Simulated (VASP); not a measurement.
WO3: band structure with PBEsol

WO3:

```
W O
1.0
     5.30310    0.00000    0.00000
     0.00000    5.30310    0.00000
     0.00000    0.00000    3.93480
W O
2 6
Direct
  0.00000 0.50000 0.06640
  0.50000 0.00000 0.93360
  0.00000 0.50000 0.50600
  0.50000 0.00000 0.49400
  0.25000 0.25000 0.00000
  0.75000 0.25000 0.00000
  0.75000 0.75000 0.00000
  0.25000 0.75000 0.00000
```

```
Program                : VASP 6.6.1
Task                   : band structure
Functional             : PBEsol
Potentials or basis    : VASP PAW PBE potentials, release 64 (W_sv, O)
Cutoff                 : 520 eV
k mesh                 : 4 × 4 × 5
Occupations            : fermi-dirac, width 0.05 eV
Spin                   : no spin polarisation
Further INCAR settings : ALGO = Normal; EDIFF = 1e-07; NBANDS = 42
```

```
Pressure                : 4.6 GPa
Largest force           : 1.402 eV/Å
Band gap on the k mesh  : 0.54 eV, indirect (least direct gap 0.55 eV)
Band gap along the path : 0.54 eV, indirect (least direct gap 0.55 eV)
```

Forces in eV/Å, atoms in the order of the input:
```
W    0.000  0.000 -1.166
W    0.000  0.000  1.166
O    0.000  0.000  1.402
O    0.000  0.000 -1.402
O    0.000  0.000  0.000
O    0.000  0.000  0.000
O    0.000  0.000  0.000
O    0.000  0.000  0.000
```

Stress tensor (GPa, compression positive):
```
3.15 0.00 0.00
0.00 3.15 0.00
0.00 0.00 7.49
```

Levels at the corners of the path, in eV from the valence-band top:
```
point  band 30  band 31  band 32  band 33  band 34  band 35
    Γ    -1.18    -1.18    -0.01     0.54     1.56     1.56
    X    -2.03    -0.83    -0.83     3.14     3.14     3.48
    X    -2.03    -0.83    -0.83     3.14     3.14     3.48
    M    -1.68    -1.50    -1.50     1.71     1.71     4.09
    M    -1.68    -1.50    -1.50     1.71     1.71     4.09
    Γ    -1.18    -1.18    -0.01     0.54     1.56     1.56
    Γ    -1.18    -1.18    -0.01     0.54     1.56     1.56
    Z    -0.37    -0.37     0.00     0.55     3.89     3.89
    Z    -0.37    -0.37     0.00     0.55     3.89     3.89
    R    -0.90    -0.68    -0.68     3.41     3.41     4.56
    R    -0.90    -0.68    -0.68     3.41     3.41     4.56
    A    -1.88    -0.40    -0.40     3.92     3.92     4.08
    A    -1.88    -0.40    -0.40     3.92     3.92     4.08
    Z    -0.37    -0.37     0.00     0.55     3.89     3.89
    X    -2.03    -0.83    -0.83     3.14     3.14     3.48
    R    -0.90    -0.68    -0.68     3.41     3.41     4.56
    M    -1.68    -1.50    -1.50     1.71     1.71     4.09
    A    -1.88    -0.40    -0.40     3.92     3.92     4.08
```

Wall time 5.5 min on 1 thread of Intel(R) Xeon(R) Platinum 8259CL CPU @ 2.50GHz (Skylake/Cascade Lake) (shared host), peak memory 0.26 GiB.

Caveat: the PAW data sets were made with another functional, which shifts forces and pressure a little; spin-orbit coupling is left out, which moves the levels of the heavy elements; the cell was measured hot, at 1200 K.
